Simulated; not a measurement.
# What DFT gives for Ba2NaReO6

```
Na Ba Re O
1.0
     0.00000    4.17854    4.17854
     4.17854    0.00000    4.17854
     4.17854    4.17854    0.00000
Na Ba Re O
1 2 1 6
Direct
  0.50000 0.50000 0.50000
  0.25000 0.25000 0.25000
  0.75000 0.75000 0.75000
  0.00000 0.00000 0.00000
  0.77600 0.22400 0.22400
  0.22400 0.77600 0.22400
  0.22400 0.77600 0.77600
  0.77600 0.22400 0.77600
  0.22400 0.22400 0.77600
  0.77600 0.77600 0.22400
```

Method: PBE, no spin polarisation; PAW, plane waves to 420 eV, 5×5×5 Γ-centred mesh, fermi-dirac occupations (width 0.1 eV), atoms fixed.

Q: What does the stress say?

A: The pressure is 2.7 GPa (compression positive), so with the atoms held at these fractions the cell would first expand.

Q: Describe some of the short contacts.

A: Re–O at 1.87 Å: least valence density 1.23 e/Å³ and ELF 0.31 there. Na–O at 2.31 Å: least valence density 0.15 e/Å³ and ELF 0.03 there, a closed-shell (ionic or weak) contact. Ba–O at 2.96 Å: least valence density 0.13 e/Å³ and ELF 0.07 there, a closed-shell (ionic or weak) contact. Both are smooth PAW fields, read partly inside the augmentation spheres.

Q: Metal or insulator? Give the gap.

A: The gap is 2.12 eV, indirect (the least direct gap found is 2.16 eV). A semilocal functional usually gives too small a gap.

Q: Give the Bader charges.

A: Bader charges in e: Ba +1.60, Na +0.86, Re +2.98, O -1.17. In the mean Re gives up most and O takes most.

Q: Which orbitals make up the band edges?

A: Within 0.7 eV of the edges, the states project mainly on O p (97 %) below the gap and on Re d (50 %) and O p (39 %) above it.

Origin: a database entry at a rescaled volume. Caveats: no spin-orbit coupling, which can shift this gap by tenths of an eV.

The run behind this (10 atoms in its input) took 70 s (wall time) on one thread (processor not recorded). The program was a development build.
